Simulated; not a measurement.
**BaO (Fm-3m), a film clamped to a substrate**

Method: DFT PBEsol, scalar-relativistic, plane waves, PAW. The runs took a 420 eV cutoff, a Γ-centred 8×8×8 mesh and Gaussian smearing (0.05 eV). Spin–orbit coupling is left out, which matters for the heavy elements here. No spin polarisation. Energies are free energies at this smearing, counted from the undisturbed cell; pressure is positive in compression.

Zero of the scan (as given, not relaxed at this level; it stands at -0.4 GPa):

```
CELL_PARAMETERS angstrom
0.00000 2.75000 2.75000
2.75000 0.00000 2.75000
2.75000 2.75000 0.00000
ATOMIC_POSITIONS crystal
Ba 0.00000 0.00000 0.00000
O 0.50000 0.50000 0.50000
```

The cell (2 atoms, V0 = 41.59 Å³) is strained by p along both x and y and by q along z, fractional coordinates fixed. τp = (1/V0) ∂E/∂p = (σxx + σyy)(1 + p)(1 + q) and τq = (1/V0) ∂E/∂q = σzz(1 + p)², with tension positive.

```csv
p,q,ΔE (meV/atom),τp (GPa),τq (GPa)
0.000,0.000,0.00,0.86,0.43
-0.040,0.000,39.57,-17.52,-3.57
0.040,0.000,36.24,12.15,4.20
0.000,-0.040,14.00,-3.30,-6.38
0.000,0.040,13.69,4.49,4.48
```

Task: Get the second derivatives of the energy density.

Result: Central differences give A = ∂τp/∂p = 371 GPa (C11 + C22 + 2 C12), C = ∂τq/∂q = 136 GPa (C33) and the cross term B = ∂τq/∂p = 97 GPa (C13 + C23); ∂τp/∂q = 97 GPa must equal B, and any difference shows higher-order terms. Steps this large leave an error of some per cent of A or C in all of these, which can swamp a small B. The ions are clamped. In a cubic crystal C11 = C = 136, C12 = B/2 = 49 GPa and A should be 2(C11 + C12) = 369 GPa; the bulk modulus is (C11 + 2 C12)/3 = 78 GPa.

Task: A film of this crystal grows with z along the normal on a substrate that imposes p. How does its thickness respond, and what does the misfit cost?

Result: Count p and q from the stress-free cell. A free surface needs τq = 0, so q = −(B/C) p = -0.72 p. The energy density left is (A − B²/C) p²/2 = M p², with the biaxial modulus M = 151 GPa; a misfit of 1 % costs 1.96 meV/atom, against 2.41 meV/atom if the thickness were held.

At p = 0.080 the energies along q are 106.5 (q = -0.080), 91.8 (q = -0.040), 118.0 (q = 0.000), 167.4 (q = 0.040), 228.7 (q = 0.080) meV/atom.

Task: Does the linear rule hold at this misfit?

Result: A parabola through the lowest point and its neighbours has its minimum at q = -0.046, 91.4 meV/atom. With the stress left in the starting cell, τp0 and τq0, linear elasticity gives q = −(τq0 + Bp)/C = -0.060 and E = V0(τp0 p + τq0 q + Ap²/2 + Bpq + Cq²/2)/N = 130.8 meV/atom. The energies differ by more than a tenth, so the quadratic law fails here: the gap holds the anharmonic part, with some error from the wide steps. Cubic terms also shift the vertex of so wide a parabola.

Timing: 25 of the runs behind this (PBEsol single point; inputs of 2 atoms) took 0.81 to 1.8 s of wall time each (median 1.5 s), on one thread (processor not recorded). The program was a development build.
